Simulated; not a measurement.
**Two structures of In₃GaN₄ under several functionals**

Plane-wave DFT with scalar-relativistic PAW potentials (420 eV, r2SCAN 500 eV). Each structure was relaxed within its symmetry at each level.
A. P3m1, 8 atoms in the computed cell, a = 3.447 Å, c = 11.235 Å; sites (symmetry × multiplicity) In 3m. × 1 + 3m. × 1 + 3m. × 1, Ga 3m. × 1, N 3m. × 1 + 3m. × 1 + 3m. × 1 + 3m. × 1
B. P6_3mc, 16 atoms in the computed cell, a = 6.890 Å, c = 5.585 Å; sites (symmetry × multiplicity) In .m. × 6, Ga 3m. × 2, N .m. × 6 + 3m. × 2
(cells at PBEsol)

Task: Does the choice of functional change which is lower?

Result:
| level | E(B) − E(A) (meV/atom) | V(A) (Å³/atom) | V(B) (Å³/atom) |
| --- | --- | --- | --- |
| PBEsol | -36 | 14.45 | 14.35 |
| r2SCAN | -39 | 14.54 | 14.43 |

No: at every level B is lower; the difference varies by 3 meV/atom between levels.

Run times: 4 timed runs behind this (inputs of 8 to 16 atoms) took 13 s to 3.4 min of wall time each, on 2 to 4 threads of various AMD EPYC, Arm Neoverse and Intel Xeon processors. The hosts were shared, so the times are rough. The program was a development build.
